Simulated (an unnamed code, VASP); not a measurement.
**Two plane-wave programs on ZrS**

```xyz
2
Lattice="0.0000 2.6250 2.6250 2.6250 0.0000 2.6250 2.6250 2.6250 0.0000" Properties=species:S:1:pos:R:3 pbc="T T T"
Zr    0.0000    0.0000    0.0000
S     2.6250    2.6250    2.6250
```

Alike in both runs: task relaxation of cell and atoms; functional revPBE; k mesh 9 × 9 × 9; occupations fermi-dirac, width 0.05 eV; no spin polarisation.

```csv
,VASP,unnamed code
version,VASP 6.6.1,unnamed code
potentials or method,"VASP PAW PBE potentials, release 64 (Zr_sv, S)",unnamed-code PAW
plane-wave cutoff (eV),600,420
valence electrons in the cell,18,18
```

|  | VASP | unnamed code | unnamed code less VASP |
| --- | --- | --- | --- |
| gap on the k mesh at the Fermi level, each at its own relaxed structure (eV) | none | none | - |
| relaxed volume (Å³/atom) | 18.11 | 18.11 | +0.003 |
| relaxed cell length with the largest relative difference (Å) | 3.714 | 3.714 | +0.0002 |

A gap of «none» marks a metal or a gap that the smearing closes.

Caveats: the bands computed are all filled at some k points, so no gap is given (VASP); the PAW data sets were made with another functional, which shifts forces and pressure a little (VASP); the plane-wave basis is chosen anew once the cell has moved, so the energies of steps on either side of that aren't comparable (unnamed code); the PAW data sets come from PBE, with cores solved anew for the run's functional, which leaves a small shift of forces and pressure (unnamed code).

Run times:

|  | VASP | unnamed code |
| --- | --- | --- |
| wall time | not given | 3.9 s |
| run on | 1 core | 2 threads |
| processor | Intel Xeon 6975P-C (Granite Rapids) | Arm Neoverse V1 |
| launch command | `mpirun -np 1 vasp_std > vasp.out` | `dft run input.yaml --threads 2 --pin off --max-ram 5632MiB --backend cpu --events-out ev --progress --plain --runs-dir out` |

Each run was timed once on a host shared with other jobs, which can slow it. The unnamed code's time covers its whole relaxation, of 4 steps. The unnamed code was a development build.
